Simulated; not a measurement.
## Two inputs for PbS with yttrium replacing Pb

Cell: a supercell of PbS (space group Cmcm) built from a Materials Project structure (computed, not necessarily an observed phase), with all atoms left at the host's positions.

Space group Amm2 (No. 38); a = 8.5586, b = 12.4797, c = 11.9826 Å.

```
site  Wyckoff  site symmetry       x       y       z
   Y       2b            mm2  0.5000  0.5000  0.7028
 Pb2       2a            mm2  0.0000  0.5000  0.7028
 Pb3       4e            m..  0.5000  0.6667  0.2028
 Pb4       4d            m..  0.0000  0.6667  0.2028
 Pb7       4c            .m.  0.7500  0.5000  0.9639
 Pb9       8f              1  0.7500  0.6667  0.4639
 S13       2b            mm2  0.5000  0.5000  0.4785
 S14       2a            mm2  0.0000  0.5000  0.4785
 S15       4e            m..  0.5000  0.6667  0.9785
 S16       4d            m..  0.0000  0.6667  0.9785
 S19       4c            .m.  0.7500  0.5000  0.1881
 S21       8f              1  0.7500  0.6667  0.6881
```

One atom of each set is listed; the run and its k-mesh use a cell of 24 atoms with edges of 8.65, 11.98, 8.56 Å.

Reference run. Computed with an electronic-structure code: DFT, PBE, plane waves and PAW, scalar-relativistic, 420 eV cutoff, Γ-centred 3×3×2 k-points, Fermi–Dirac smearing 0.01 eV, cell charge +1.

Q: The input is changed as follows: `scf.occupations.width`: 0.01 → 0.1; `scf.occupations.width`: 0.1 → not typed; `scf.occupations.method`: fermi_dirac → tetrahedron_uncorrected; `hamiltonian.xc`: pbe → r2scan. What happens to V_zz (10²¹ V/m²) and η?

A: 

```
site  V_zz reference  η reference  V_zz changed  η changed
   Y            3.21         0.30          3.57       0.24
 Pb2           -26.3         0.01         -28.9       0.00
 Pb3           -21.0         0.14         -23.3       0.11
 Pb4           -27.8         0.08         -30.3       0.06
 Pb7           -26.8         0.13         -29.6       0.11
 Pb9          -19.62         0.17         -21.9       0.13
 S13           -4.15         0.09         -3.87       0.11
 S14           -0.54         0.50          0.73       0.93
 S15            1.25         0.09          1.43       0.06
 S16           -0.48         0.64          0.67       0.94
 S19            1.03         0.32          1.40       0.27
 S21           -1.26         0.67         -1.26       0.95
```

The largest change of V_zz along a kept axis is on Pb7, from -26.8 to -29.6. In per cent, |V_zz| changes by +11 on Y, +9 to +12 on Pb, -7 to +35 on S (all sites that start above 0.5, bar those whose gradient vanishes or changes sign or whose main axis turns by over 40°). Where |V_zz| stays above 0.1 and the axes keep their order, η moves most on S21, from 0.67 to 0.95. On S14, S16 the largest principal value lies along another axis in the second run, so the two V_zz can't be compared directly. The cutoff that the program takes moves with it, from 420 to 500 eV. SCF iterations: 9 and 9. New warnings: band table not solved further.

On the reference run: The defect repeats with the cell of 24 atoms, so it feels its images: sites between two images don't show the values beside a lone defect, and zeros or small values of η there can come from the images' arrangement. Pb and S carry a gradient in the pure host already, so the values there aren't the defect's effect alone. A uniform background compensates the cell's charge. Spin–orbit coupling is left out, which by the program's warning shifts gradients at and beside heavy atoms such as Pb by some per cent, and by up to a factor of two. The neighbours have not yet relaxed around the defect (largest force 1.0 eV/Å), so a real crystal will differ.

Of two timed runs behind this (inputs of 24 atoms), the shorter took 74 s of wall time and the longer 2 min, on one thread of Intel Xeon Platinum 8488C (Sapphire Rapids). Launch command: `dft run input.yaml --threads 1 --pin off --max-ram 3072MiB --backend cpu --events-out ev --progress --plain --runs-dir out`. The machines were shared, so the times are rough. The program was a development build.
